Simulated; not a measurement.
# MnPd (Pm-3m): convergence test of the plane-wave cutoff

How high a cutoff does MnPd (Pm-3m) need? A script is to give a convergence test of the plane-wave cutoff; the system is MnPd (Pm-3m).

Computed with an electronic-structure code through its Python package. Level of theory: DFT PBEsol, plane waves, PAW.

### Step 1. Starting point

Symmetry: Pm-3m, No. 221, cubic system. The conventional cell has a = 3.150 Å, b = 3.150 Å, c = 3.150 Å, α = 90.00°, β = 90.00°, γ = 90.00°. Mn (site symmetry m-3m) is surrounded by 8 Pd at 2.73 Å. Around Pd (site symmetry m-3m) lie 8 Mn at 2.73 Å.

No structure file is read: the coordinates are typed or built in the script.

### Step 2. Script

Contents of ecut_mnpd.py:

```python
'''Cutoff test for MnPd.'''

from dataclasses import dataclass
import logging
import sys

import dft as az
from pymatgen.core import Lattice, Structure
from pymatgen.io.ase import AseAtomsAdaptor
from tabulate import tabulate

logging.basicConfig(stream=sys.stdout, format='[%(levelname)s] %(message)s')
log = logging.getLogger('calc')
log.setLevel(logging.INFO)


@dataclass
class Settings:
    sigma: float = 0.15
    kgrid: tuple[int, ...] = (7, 7, 7)


cfg = Settings()

pmg_structure = Structure(
    Lattice([(3.15, 0.0, 0.0), (0.0, 3.15, 0.0), (0.0, 0.0, 3.15)]),
    ['Mn', 'Pd'],
    [
        (0.0, 0.0, 0.0),
        (0.5, 0.5, 0.5),
    ],
)
structure = az.Crystal.from_ase(AseAtomsAdaptor.get_atoms(pmg_structure)).moments(Mn=4)

setup = (
    structure.calculation()
    .occupations(az.OccupationsMethod.FERMI_DIRAC, width=cfg.sigma)
    .spin('collinear')
    .kpoints(*cfg.kgrid)
    .functional(az.Functional.PBESOL)
    .stress()
)

rows = []
for value in [250, 350, 450, 550, 650]:
    data = setup.basis(value).run(threads=1).report
    rows.append((value, data['free_energy_ev'] / len(data['lattice']['sites']), data['n_iterations'], sum(data['stress_gpa'][i][i] for i in range(3)) / 3, data['magnetization_mub'], data['n_pw']))

print(tabulate(rows, headers=['cutoff (eV)', 'F/atom (eV)', 'iterations', 'P (GPa)', 'moment (muB)', 'plane waves'], floatfmt='.4f', tablefmt='grid'))

# differences from the last row
for row in rows[:-1]:
    shift = 1000 * (row[1] - rows[-1][1])
    log.info(f'{row[0]}: {shift:+.2f} meV/atom' + ('  (within 2 meV)' if abs(shift) < 2 else ''))
```

### Step 3. What the engine is handed

The package turns the script's settings into the engine's input (first run):

```yaml
crystal:
  lattice:
    - [3.15, 0.0, 0.0]
    - [0.0, 3.15, 0.0]
    - [0.0, 0.0, 3.15]
  atoms:
    - { symbol: Mn, position: [0.0, 0.0, 0.0] }
    - { symbol: Pd, position: [0.5, 0.5, 0.5] }
basis:
  ecutwfc: 250.0
kpoints:
  mp_grid:
    grid: [7, 7, 7]
hamiltonian:
  xc: pbesol
magnetization:
  spin_polarized: true
  per_species:
    Mn: 4.0
scf:
  occupations:
    method: fermi_dirac
    width: 0.15
output:
  stress: true
```

### Step 4. Launch

Run with:

```console
$ python ecut_mnpd.py
```

Output:

```text
DeckWarning: basis.ecutwfc = 250 eV is below the records' recommended 420 eV, and the density's cutoff is lower with it unless basis.ecutrho_ratio is high enough to keep the records' density cutoff: compare with a run at a higher cutoff
DeckWarning: basis.ecutwfc = 350 eV is below the records' recommended 420 eV, and the density's cutoff is lower with it unless basis.ecutrho_ratio is high enough to keep the records' density cutoff: compare with a run at a higher cutoff
+---------------+---------------+--------------+-----------+----------------+---------------+
|   cutoff (eV) |   F/atom (eV) |   iterations |   P (GPa) |   moment (muB) |   plane waves |
+===============+===============+==============+===========+================+===============+
|           250 |    -5386.1670 |           12 |   -5.5796 |         4.4627 |           257 |
+---------------+---------------+--------------+-----------+----------------+---------------+
|           350 |    -5387.7374 |           12 |   -9.8357 |         4.4822 |           461 |
+---------------+---------------+--------------+-----------+----------------+---------------+
|           450 |    -5387.7481 |           12 |   -9.8649 |         4.4821 |           691 |
+---------------+---------------+--------------+-----------+----------------+---------------+
|           550 |    -5387.7493 |           12 |   -9.8708 |         4.4823 |           925 |
+---------------+---------------+--------------+-----------+----------------+---------------+
|           650 |    -5387.7498 |           12 |   -9.8731 |         4.4824 |          1189 |
+---------------+---------------+--------------+-----------+----------------+---------------+
[INFO] 250: +1582.75 meV/atom
[INFO] 350: +12.36 meV/atom
[INFO] 450: +1.69 meV/atom  (within 2 meV)
[INFO] 550: +0.48 meV/atom  (within 2 meV)
```

(Warnings from the package without file and line.)

Run time: 16 s. Hardware: 1 thread of AMD EPYC 7R43 (Zen 3), shared host; peak memory 0.52 GiB.

### Step 5. Inputs of later runs

The engine's inputs for some of the other runs:

Run 3, against run 1:

```diff
@@ -10 +10 @@
-  ecutwfc: 250.0
+  ecutwfc: 450.0
```

Run 4, against run 1:

```diff
@@ -10 +10 @@
-  ecutwfc: 250.0
+  ecutwfc: 550.0
```

Run 5, against run 1:

```diff
@@ -10 +10 @@
-  ecutwfc: 250.0
+  ecutwfc: 650.0
```

Lines on the test bed's own set-up are left out of the output.

### Step 6. The engine's runs

One row for each of the 5 runs:

```tsv
run	cutoff (eV)	energy from run 5 (meV/atom)	pressure (GPa)	moment (μB/cell)	SCF cycles	CPU time (s)
1	250	1582.75	-5.58	4.46	12	1.8
2	350	12.36	-9.84	4.48	12	2.1
3	450	1.69	-9.86	4.48	12	2.6
4	550	0.48	-9.87	4.48	12	3.3
5	650	0.00	-9.87	4.48	12	3.7
```

Energies are free energies F = E - TS of the smeared occupations. 

### Step 7. Outcome

| quantity | value |
| --- | --- |
| runs compared | 5 |
| last run but one, from the last | +0.48 meV/atom |
| within 5 meV/atom of the last run from | 450 |

What this shows: Runs 1, 2: each has a cutoff under the recommended one, so what rests on them isn't a property of the system. From 450 eV on it stays within 2 meV an atom of the value at 650 eV; the first row (250 eV) is off by 1582.7 meV and the last but one by 0.48 meV. The energy falls steadily, as expected when plane waves are added. The pressure moves from -5.58 to -9.87 GPa (the program's stress holds a Pulay correction, so it settles early). Reading the output:
- The mesh is modest for a metal, so energies can be off by several to tens of meV an atom and pressures by half a GPa or more; differences at equal mesh fare better.
- The overall sign of a collinear moment is arbitrary, and semilocal functionals can give small moments to compounds that are paramagnetic.
- A Fermi-Dirac width this large means warm electrons, whose thermal share enters the free energy.
- Pressure is positive in compression.
- Shifts are counted from the last row, which is itself no proven limit.
